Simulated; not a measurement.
# LuPt3 (Pm-3m): convergence with ecutfock ratio

Aim: find how far ecutfock ratio must go before the results for LuPt3 settle, at PBE0. This setting moves, with any that are tied to it; all else stays.

All numbers are computed with an electronic-structure code; they aren't measurements. Logs are shortened: lines on timing, memory, paths and dates and some standing lists are left out, and cuts for length are marked.

### 1 The crystal as given

Symmetry: Pm-3m, No. 221, cubic system. The conventional cell has a = 4.027 Å, b = 4.027 Å, c = 4.027 Å, α = 90.00°, β = 90.00°, γ = 90.00°. Pt (site symmetry 4/mmm) has 8 Pt at 2.85 Å and 4 Lu at 2.85 Å as nearest neighbours. Lu (site symmetry m-3m) has 12 Pt at 2.85 Å as nearest neighbours.

### 2 With ecutfock ratio 1

Contents of input.yaml:

```yaml
crystal:
  lattice:
    - [4.027, 0.0, 0.0]
    - [0.0, 4.027, 0.0]
    - [0.0, 0.0, 4.027]
  atoms:
    - { symbol: Pt, position: [0.5, 0.5, 0.0] }
    - { symbol: Pt, position: [0.5, 0.0, 0.5] }
    - { symbol: Pt, position: [0.0, 0.5, 0.5] }
    - { symbol: Lu, position: [0.0, 0.0, 0.0] }
hamiltonian:
  xc: pbe0
  pseudopotentials: { kind: paw }
kpoints:
  mp_grid: { grid: [4, 4, 4] }
scf:
  occupations: { method: gaussian, width: 0.1 }
  exx: { ecutfock_ratio: 1 }
output:
  forces: true
  stress: true
  eigenvalues: true
```

Potentials or basis: built-in PAW.

Run with:

```sh
$ dft run input.yaml --threads 2 --pin off --max-ram 5632MiB --backend cpu --events-out ev --progress --plain --runs-dir out
```

Wall time 15 s (2 threads of Intel Xeon 6975P-C (Granite Rapids), shared host); peak memory 0.99 GiB.

Results:

```
Free energy            : -52301.0707 eV
Pressure               : 3.7 GPa
Band gap on the k mesh : none (metal or under the smearing width)
```

### 3 With ecutfock ratio 2

input.yaml, as its differences from that of step 2:

```diff
@@ -17,3 +17,3 @@
   occupations: { method: gaussian, width: 0.1 }
-  exx: { ecutfock_ratio: 1 }
+  exx: { ecutfock_ratio: 2 }
 output:
```

Potentials or basis: built-in PAW.

Run with:

```sh
$ dft run input.yaml --threads 2 --pin off --max-ram 5632MiB --backend cpu --events-out ev --progress --plain --runs-dir out
```

It took 17 s on 2 threads of Intel Xeon 6975P-C (Granite Rapids), shared host; peak memory 1.1 GiB.

What came out:

* Free energy: -52301.5063 eV
* Pressure: 3.7 GPa
* Band gap on the k mesh: none (metal or under the smearing width)

### 4 With ecutfock ratio 3

input.yaml, as its differences from that of step 3:

```diff
@@ -17,3 +17,3 @@
   occupations: { method: gaussian, width: 0.1 }
-  exx: { ecutfock_ratio: 2 }
+  exx: { ecutfock_ratio: 3 }
 output:
```

Run with:

```sh
$ dft run input.yaml --threads 2 --pin off --max-ram 5632MiB --backend cpu --events-out ev --progress --plain --runs-dir out
```

It took 19 s on 2 threads of Intel Xeon 6975P-C (Granite Rapids), shared host; peak memory 1.2 GiB.

Results (log left out):

* Free energy: -52301.5079 eV
* Pressure: 3.7 GPa
* Band gap on the k mesh: none (metal or under the smearing width)

### 5 With ecutfock ratio 4

input.yaml, as its differences from that of step 4:

```diff
@@ -17,3 +17,3 @@
   occupations: { method: gaussian, width: 0.1 }
-  exx: { ecutfock_ratio: 3 }
+  exx: { ecutfock_ratio: 4 }
 output:
```

Potentials or basis: built-in PAW.

Run with:

```sh
$ dft run input.yaml --threads 2 --pin off --max-ram 5632MiB --backend cpu --events-out ev --progress --plain --runs-dir out
```

Log:

```text
Warning: output.stress: scf.convergence.dr2_threshold = 1e-7 eV (the SCF's general default) is looser than the 4e-10 eV advised for a printed stress (1e-10 eV for each atom of the cell: 4). What an SCF threshold leaves in a stress goes as its square root, and in the free energy as the threshold itself, and one threshold admits the most on a small cell: of the crystals measured, under no hybrid functional and no lock of the moments, on runs that ended without the residual-converged pass, on stresses that held no estimate of that error, the worst erred by over 100 MPa in a component at 1e-7 eV an atom and by under 5 at 1e-10. Set scf.convergence.dr2_threshold to 4e-10 eV or tighter. The threshold is an SCF's pass mark: one that does not reach it within its budget of iterations ends unconverged, or closes short of it on a stop that the run arms, and scf.convergence.dr2_threshold's page says what that costs each kind of run
Warning: output.stress: scf.exx.energy_threshold = 1e-6 eV is looser than the 4e-8 eV advised for a stress under a hybrid functional (1e-8 eV for each atom of the cell: 4). Every SCF of the exchange loop can meet its threshold on dr2 while the loop round them stops early: no threshold on dr2 bounds what that leaves in the stress. Set scf.exx.energy_threshold to 4e-8 eV or tighter. The threshold is the loop's pass mark: a loop that does not reach it within its budget of cycles ends unconverged, and scf.exx.energy_threshold's page has the law
Warning: RAYON_NUM_THREADS=2 ignored (pool sized by the plan → 2); use --threads N
Engine: dft, x86_64-unknown-linux-gnu
Pseudopotentials: kind: paw
Pseudopotential: Pt, paw, valence charge 18, recommended cutoff 420 eV (normal), Pt.paw
Pseudopotential: Lu, paw, valence charge 25, recommended cutoff 420 eV (normal), Lu.paw
[... 109 lines left out ...]
  atom   1  Pt     0.00000000    -0.00000000    -0.00000000
  atom   2  Pt     0.00000000    -0.00000000    -0.00000000
  atom   3  Pt     0.00000000     0.00000000     0.00000000
  atom   4  Lu     0.00000000     0.00000000     0.00000000
  max |Σ_I F_I| component: 9.15e-29 eV/Å
--- Stress (GPa, compression-positive) ---
        3.680566       0.000000       0.000000
       -0.000000       3.680566       0.000000
        0.000000       0.000000       3.680566
  P = ⅓ Tr σ = 3.6806 GPa (36.806 kbar)
--- Band table (eV; the first three rows and the last of 10) ---
  k-point 0: bands = ["-81.0765", "-81.0487", "-81.0487", "-36.7017", "-34.1610", "-34.1610", "-34.1610", "-33.9948", "-33.9948", "-33.9948", "-33.8504", "-33.8504", "-33.8504", "-6.1646", "-6.1646", "-6.1646", "11.5010", "14.3167", "14.4562", "14.4562", "14.7870", "14.7870", "14.7870", "14.7906", "14.7929", "14.7929", "14.7929", "14.9299", "14.9299", "14.9299", "17.9660", "17.9660", "17.9660", "19.6902", "19.6902", "20.9422", "22.4840", "22.4840", "22.4840", "25.1232", "25.1232", "25.1232", "27.3169", "27.3169", "30.4969", "30.4969", "30.4969", "33.8045"]
  k-point 1: bands = ["-81.0729", "-81.0522", "-81.0487", "-36.7055", "-34.1357", "-34.1357", "-34.1127", "-33.9997", "-33.9997", "-33.9954", "-33.8916", "-33.8667", "-33.8667", "-6.2366", "-6.1762", "-6.1762", "12.4397", "14.5956", "14.6923", "14.7093", "14.7570", "14.7570", "14.7644", "14.7800", "14.7800", "15.0847", "15.1982", "15.3313", "15.5275", "15.5275", "17.5341", "18.2238", "18.2238", "19.1116", "19.7124", "19.9915", "19.9915", "20.2964", "21.1698", "22.4694", "25.7535", "25.7535", "26.9896", "27.9490", "30.2598", "30.5843", "30.5843", "30.6440"]
  k-point 2: bands = ["-81.0672", "-81.0579", "-81.0487", "-36.7094", "-34.1049", "-34.1049", "-34.0206", "-34.0118", "-34.0118", "-33.9962", "-33.9791", "-33.8857", "-33.8857", "-6.3071", "-6.1883", "-6.1883", "14.1987", "14.6624", "14.6632", "14.7209", "14.7457", "14.7457", "14.7748", "14.7748", "14.8362", "15.6663", "15.8659", "16.2427", "16.8765", "16.8765", "16.9011", "17.3972", "17.3972", "18.2182", "18.5553", "18.9333", "18.9558", "18.9558", "19.9915", "22.4542", "25.1726", "25.1726", "26.5595", "27.3513", "29.6629", "30.0709", "32.5451", "32.5451"]
  k-point 9: bands = ["-81.0579", "-81.0579", "-81.0579", "-36.6977", "-34.2273", "-34.1413", "-34.1413", "-34.1413", "-33.8887", "-33.8887", "-33.8887", "-33.8565", "-33.8565", "-6.2257", "-6.2257", "-6.2257", "14.2564", "14.2564", "14.2564", "14.6119", "14.7691", "14.7846", "14.7846", "14.7846", "14.8001", "14.8001", "14.8001", "17.0743", "17.0743", "17.0743", "17.9012", "17.9012", "17.9012", "18.4992", "18.4992", "21.2462", "21.6580", "21.6580", "21.6580", "23.0574", "23.0574", "23.0574", "25.7943", "25.7943", "25.7943", "29.8149", "29.8149", "33.0119"]
```

Run time: 19 s. Hardware: 2 threads of Intel Xeon 6975P-C (Granite Rapids), shared host; peak memory 1.2 GiB.

Results:

| Item | Value |
| --- | --- |
| Free energy | -52301.5079 eV |
| Pressure | 3.7 GPa |
| Band gap on the k mesh | none (metal or under the smearing width) |

### 6 Result

| ecutfock ratio | energy less the tightest run, at zero smearing (meV/atom) | SCF cycles | CPU time (s) | peak memory (GiB) |
| --- | --- | --- | --- | --- |
| 1 | 109.30 | 31 | 28 | 0.99 |
| 2 | 0.41 | 32 | 32 | 1.1 |
| 3 | 0.00 | 32 | 36 | 1.2 |
| 4 | 0.00 | 32 | 36 | 1.2 |

Against the tightest run, the energy stays within 1 meV/atom from 2 on. The tightest run that finished is the yardstick and may itself not be fully converged.

Caveats: all runs use coarse meshes; the PAW data sets come from PBE, with cores solved anew for the run's functional, which leaves a small shift of forces and pressure; the thresholds are loose for stress.
